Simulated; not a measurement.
FeSb2:

```
CELL_PARAMETERS angstrom
5.82300 0.00000 0.00000
0.00000 6.52300 0.00000
0.00000 0.00000 3.19400
ATOMIC_POSITIONS crystal
Sb 0.31180 0.14370 0.50000
Sb 0.68820 0.85630 0.50000
Sb 0.81180 0.35630 0.00000
Sb 0.18820 0.64370 0.00000
Fe 0.50000 0.50000 0.50000
Fe 0.00000 0.00000 0.00000
```

```yaml
Program: an electronic-structure code
Task: relaxation of cell and atoms
Functional: revPBE
Potentials_or_basis: built-in PAW
Cutoff: "420 eV (not typed: the program's choice for these potentials)"
k_mesh: 5 × 4 × 8
Occupations: fermi-dirac, width 0.05 eV
Spin: collinear spin, ferromagnetic start
Starting_moments: "[0.0, 0.0, 0.0, 0.0, 3.0, 3.0] μB"
```

At the start: volume 20.22 Å³/atom.

**Question.** How do energy, volume and symmetry change on relaxing?

**Answer.** It ends after 8 steps and the volume is 21.15 Å³/atom (+4.6 %); space group Pnnm (No. 58, to 0.05 Å); moment 2.06 μB per cell.

Step by step:
| step | energy change (eV) | largest force (eV/Å) | volume (Å³) |
| --- | --- | --- | --- |
| 1 | 0.0000 | 0.3369 | 121.32 |
| 2 | -0.0060 | 0.3556 | 130.29 |
| 3 | -0.0901 | 0.1069 | 127.05 |
| 4 | -0.0936 | 0.1105 | 126.98 |
| 5 | -0.0956 | 0.0161 | 127.07 |
| 6 | -0.0958 | 0.0142 | 126.92 |
| 7 | -0.0961 | 0.0004 | 126.90 |
| 8 | -0.0984 | 0.0004 | 126.90 |

Final structure:
```
Sb Fe
1.0
     5.78080    0.00000    0.00000
     0.00000    6.55416    0.00000
     0.00000    0.00000    3.34921
Sb Fe
4 2
Direct
  0.30154 0.14472 0.50000
  0.69846 0.85528 0.50000
  0.80154 0.35528 0.00000
  0.19846 0.64472 0.00000
  0.50000 0.50000 0.50000
  0.00000 0.00000 0.00000
```

Caveat: the plane-wave basis is chosen anew once the cell has moved, so the energies of steps on either side of that aren't comparable; only a ferromagnetic start was run, and an antiferromagnetic order may lie lower in energy; the PAW data sets come from PBE, with cores solved anew for the run's functional, which leaves a small shift of forces and pressure.

Time and hardware: the revPBE cell relaxation behind this (6 atoms in its input) took 57 s of wall time on 2 threads of AMD EPYC 9R45 (Zen 5), with a peak memory of 0.83 GiB. Command: `dft run input.yaml --threads 2 --pin off --max-ram 5632MiB --backend cpu --events-out ev --progress --plain --runs-dir out`. The host was shared, and the program was a development build.
